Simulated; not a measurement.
# KCu$_{4}$Se$_{3}$, a database entry at a rescaled volume

```
Cu Se K
1.0
     4.05284    0.00000    9.80233
     0.00000    4.05284    0.00000
     4.05284    0.00000   -9.80233
Cu Se K
8 6 2
Direct
  0.08073 0.50000 0.91927
  0.58073 0.50000 0.41927
  0.33073 0.00000 0.16927
  0.83073 0.00000 0.66927
  0.41927 0.50000 0.58073
  0.91927 0.50000 0.08073
  0.16927 0.00000 0.33073
  0.66927 0.00000 0.83073
  0.25000 0.50000 0.25000
  0.75000 0.50000 0.75000
  0.15055 0.00000 0.84945
  0.65055 0.00000 0.34946
  0.34946 0.00000 0.65055
  0.84945 0.00000 0.15055
  0.00000 0.50000 0.50000
  0.50000 0.50000 0.00000
```

Single point with r2SCAN, collinear spin. Cutoff 500 eV, PAW datasets, 3×5×3 Γ-centred k mesh, fermi-dirac filling (width 0.015 eV).

The state carries no moments; the state need not be the lowest.

(1) Describe some of the short contacts.

(2) Metal or insulator?

(3) Give the Bader charges.

(4) What does the stress say?

Origin: a database entry at a rescaled volume. Caveats: the input typed no starting moments; the k mesh is coarse if the cell is a metal.

Results:

(1) Cu–Se at 2.45 Å: least valence density 0.41 e/Å³ and ELF 0.25 there. Cu–Cu at 2.87 Å: least valence density 0.16 e/Å³ and ELF 0.17 there. K–Se at 3.47 Å: least valence density 0.05 e/Å³ and ELF 0.03 there. Both are smooth PAW fields, read partly inside the augmentation spheres.

(2) It is a metal, with about 6.9 states/eV a cell as the mean within 0.25 eV of the Fermi level, mostly Se p (51 %) and Cu d (45 %).

(3) Bader charges in e: K +0.82, Cu +0.42, Se -0.86 to -0.76. In the mean K gives up most and Se takes most.

(4) The pressure is -2.4 GPa (compression positive), so with the atoms held at these fractions the cell would first shrink.

The run behind this (16 atoms in its input) needed 2.8 min (wall time) on 2 threads (processor not recorded). The program was a development build.
